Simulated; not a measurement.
**Calculated ¹³⁹La NMR of the central transition for La₃Si₂S₈I**

Cell: a measured structure from the Crystallography Open Database (COD), its atoms then relaxed with PBE in this cell.

```cif
data_La3Si2S8I
_symmetry_space_group_name_H-M 'C2/c'
_symmetry_Int_Tables_number 15
_cell_length_a 16.1100
_cell_length_b 7.9175
_cell_length_c 10.9310
_cell_angle_alpha 90.000
_cell_angle_beta 97.940
_cell_angle_gamma 90.000
loop_
_atom_site_label
_atom_site_type_symbol
_atom_site_symmetry_multiplicity
_atom_site_Wyckoff_symbol
_atom_site_fract_x
_atom_site_fract_y
_atom_site_fract_z
La1 La 8 f 0.1978 0.1208 0.1803
La5 La 4 e 0.5000 0.0938 0.2500
Si Si 8 f 0.6599 0.9630 0.5303
S11 S 8 f 0.6449 0.7561 0.6481
S15 S 8 f 0.7815 0.0690 0.5856
S19 S 8 f 0.5684 0.1528 0.5439
S23 S 8 f 0.6500 0.8985 0.3404
I I 4 e 0.5000 0.4864 0.7500
```

One atom of each set is listed; the run and its k-mesh use a cell of 28 atoms with edges of 8.98, 8.98, 10.93 Å.

The numbers come from a DFT calculation (PBE, plane waves and PAW, scalar-relativistic, 420 eV cutoff, Γ-centred 4×4×3 k-points, Fermi–Dirac smearing 0.02 eV).

¹³⁹La has I = 7/2 and Q = 206.0 mb (Pyykkö 2018); at 23.5 T its Larmor frequency is ν₀ = 142.4 MHz (from the bare nuclear moment; shielding lowers the observed one by a per cent or two). Only the quadrupole interaction is simulated: positions count from each site's isotropic chemical shift, and shift anisotropy, dipolar and J coupling are left out.

**Question.** What does the ¹³⁹La spectrum (static powder) show for each site?

**Answer.** 

```
site                        first shell  C_Q (MHz)     η  P_Q (MHz)  δ_QIS (ppm)  breadth (kHz)
 La1  8 S at 2.95–3.11 Å, 1 I at 3.48 Å      -34.2  0.88       38.3         -185            197
 La5  8 S at 2.92–3.28 Å, 1 I at 3.32 Å      -54.8  0.38       56.2         -396            377
```

δ_QIS = −(ν_Q²/30ν₀²)[I(I+1) − 3/4](1 + η²/3) × 10⁶ ppm with ν_Q = 3|C_Q|/[2I(2I−1)]; it falls as 1/B₀² in ppm, and the breadth as 1/B₀ in kHz.

Without spin–orbit coupling the gradients at and beside I can be off by some per cent, at some sites by more.

The relaxation (4 steps) took 5.2 min of wall time (5.2 min of CPU time) and 1.9 GiB at its peak, on 1 thread of Intel Xeon Platinum 8488C (Sapphire Rapids) (x86_64; 4 cores open to the job, memory cap 3.0 GiB, no GPU), a shared host with a load of 0.5 a core.
